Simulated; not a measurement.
The system is NaI.

```
CELL_PARAMETERS angstrom
0.00000 3.23640 3.23640
3.23640 0.00000 3.23640
3.23640 3.23640 0.00000
ATOMIC_POSITIONS crystal
I 0.50000 0.50000 0.50000
Na 0.00000 0.00000 0.00000
```

Base run:

- Program: an electronic-structure code
- Functional: PBEsol
- Potentials or basis: all-electron LAPW, scalar-relativistic
- Cutoff: 133 eV (chosen from the basis error)
- Basis error allowed: 0.001 eV/atom
- k mesh: 7 × 7 × 7
- Occupations: fermi-dirac, width 0.05 eV
- Spin: no spin polarisation

Its results: band gap on the k mesh 3.51 eV, direct; pressure -0.5 GPa.

Problem. The run is repeated on the same cell with these changes: functional from PBEsol to r2SCAN. What comes out?

Solution. Band gap on the k mesh 4.43 eV, direct; pressure -0.1 GPa.

r2SCAN gives the wider gap, since meta-GGAs in the generalised Kohn-Sham scheme recover part of the derivative discontinuity.

Caveats: spin-orbit coupling is left out, which moves the levels of the heavy elements.

Wall times with 2 atoms in the input: PBEsol band structure, 6.7 s; r2SCAN band structure, 8.4 s. They ran on one thread of Arm Neoverse V1. This isn't a like-for-like benchmark. The hosts were shared with other jobs. The program was a development build.
